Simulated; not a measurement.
Zone-centre phonons of Si at 35 GPa: input and output

These are results of DFT PBEsol, scalar-relativistic, plane waves, PAW, not measurements.

Launched with:
```bash
dft run input.yaml --threads 1 --pin off --max-ram 3072MiB --backend cpu --events-out ev --progress --plain --runs-dir out
```

Input (bare energies are in eV):
```yaml
crystal:
  lattice:
    - [0.0, 2.5144740744, 2.5144740744]
    - [2.5144740744, 0.0, 2.5144740744]
    - [2.5144740744, 2.5144740744, 0.0]
  atoms:
    - { symbol: Si, position: [0.5, 0.5, 0.5] }
    - { symbol: Si, position: [0.75, 0.75, 0.75] }
basis:
  ecutwfc: 420
kpoints:
  mp_grid: { grid: [14, 14, 14] }
hamiltonian:
  xc: pbesol
scf:
  occupations: { method: gaussian, width: 0.01 }
output:
  eigenvalues: true
phonons:
  method: dfpt
  eigenvectors: true
```

Results section of the output:
```
--- Phonons (Γ-DFPT): 1 representative perturbation + reference, on 244 of 2744 k-points (Σ response iterations 3) ---
  k mesh reduced under 8 symmetry operations, with k and −k counted as one. Each operation leaves every solved displacement unchanged or reverses it
  ASR residual: 3.109e-6 → 0.000e0 eV/Å²; symmetrization residual: 2.842e-14 eV/Å²
  ASR residual per site (eV/Å²): 3.11e-6 3.11e-6
  Γ frequencies (cm⁻¹): 0.00 0.00 0.00 639.63 639.63 639.63
  non-analytic LO–TO correction: not included (Born effective charges unavailable; polar crystals: no LO–TO splitting at Γ)
```

Time: 6.4 s on 1 thread of Intel(R) Xeon(R) 6975P-C (Granite Rapids) (shared host), peak memory 0.52 GiB.

In a metal, frequencies and elastic constants depend on the k mesh and the smearing, soft modes and shear constants most. The real crystal has changed phase below this pressure.

The bands overlap by little, and semilocal functionals make gaps too small, so the missing gap can be the functional's error and not a sign of a true metal.